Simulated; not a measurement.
PbS with Te replacing S: do the settings matter for the field gradients?

Cell: a supercell of PbS (space group Cmcm) built from a computed structure from the Materials Project (it need not be an observed phase), with all atoms left at the host's positions.

Space group Amm2 (No. 38); a = 8.5586, b = 12.4797, c = 11.9826 Å.

```
site  Wyckoff  site symmetry       x       y       z
 Pb1       2b            mm2  0.5000  0.5000  0.7028
 Pb2       2a            mm2  0.0000  0.5000  0.7028
 Pb3       4e            m..  0.5000  0.6667  0.2028
 Pb4       4d            m..  0.0000  0.6667  0.2028
 Pb7       4c            .m.  0.7500  0.5000  0.9639
 Pb9       8f              1  0.7500  0.6667  0.4639
  Te       2b            mm2  0.5000  0.5000  0.4785
 S14       2a            mm2  0.0000  0.5000  0.4785
 S15       4e            m..  0.5000  0.6667  0.9785
 S16       4d            m..  0.0000  0.6667  0.9785
 S19       4c            .m.  0.7500  0.5000  0.1881
 S21       8f              1  0.7500  0.6667  0.6881
```

One atom of each set is listed; the run and its k-mesh use a cell of 24 atoms with edges of 8.65, 11.98, 8.56 Å.

Reference run. Level of theory: DFT, PBE, plane waves and PAW, scalar-relativistic, 420 eV cutoff, Γ-centred 3×3×2 k-points, Fermi–Dirac smearing 0.01 eV.

Q: The input is changed as follows: `kpoints.mp_grid.shift`: not typed → [0.5, 0.5, 0.5]; `scf.eigensolver.kind`: not typed → davidson; `basis.precision`: not typed → f64; `scf.mixing.preconditioner`: not typed → none. What happens to V_zz (10²¹ V/m²) and η?

A: 

```csv
site,V_zz reference,η reference,V_zz changed,η changed
Pb1,-46.9,0.04,-47.1,0.07
Pb2,-22.6,0.07,-22.9,0.15
Pb3,-23.5,0.06,-23.8,0.15
Pb7,-21.8,0.08,-22.0,0.16
Pb9,17.41,0.99,17.76,0.97
Te,-2.20,0.72,-1.72,0.96
S14,-0.63,0.82,-0.68,0.41
S15,0.45,0.57,0.60,0.03
S17,0.45,0.57,0.59,0.00
S16,-0.39,0.88,0.48,0.84
S19,-0.51,0.51,0.47,0.81
S21,-0.46,0.81,0.51,0.87
S23,-0.46,0.81,0.52,0.87
```

The largest change of V_zz along a kept axis is on Te, from -2.20 to -1.72. The whole tensor moves most on Pb3, by 1.20 along its most changed direction. In per cent, |V_zz| changes by 0 to +2 on Pb, -22 on Te, +8 on S (all sites that start above 0.5, bar those whose gradient vanishes or changes sign or whose main axis turns by over 40°). Where |V_zz| stays above 0.1 and the axes keep their order, η moves most on S17, from 0.57 to 0.00. On S19, S21, S23, S16 the largest principal value lies along another axis in the second run, so the two V_zz can't be compared directly. The table leaves out 1 of the 14 sites, with |V_zz| up to 23.61; their tensors move by 0.90 at most along any direction. The statements above cover all sites. SCF iterations: 8 and 9. New warnings: symmetry narrowed by mesh.

On the reference run: The defect repeats with the cell of 24 atoms, so it feels its images: sites between two images don't show the values beside a lone defect, and zeros or small values of η there can come from the images' arrangement. Pb and S carry a gradient in the pure host already, so the values there aren't the defect's effect alone. Spin–orbit coupling is left out, which by the program's warning shifts gradients at and beside heavy atoms such as Pb by some per cent, and by up to a factor of two. The neighbours have not yet relaxed around the defect (largest force 2.5 eV/Å), so a real crystal will differ.

Cost: of two timed runs behind this (inputs of 24 atoms), the shorter took 1.9 min of wall time and the longer 2.9 min, on one thread of Arm Neoverse V2. Launch command: `dft run input.yaml --threads 1 --pin off --max-ram 3072MiB --backend cpu --events-out ev --progress --plain --runs-dir out`. The machines were shared, so the times are rough. The program was a development build.
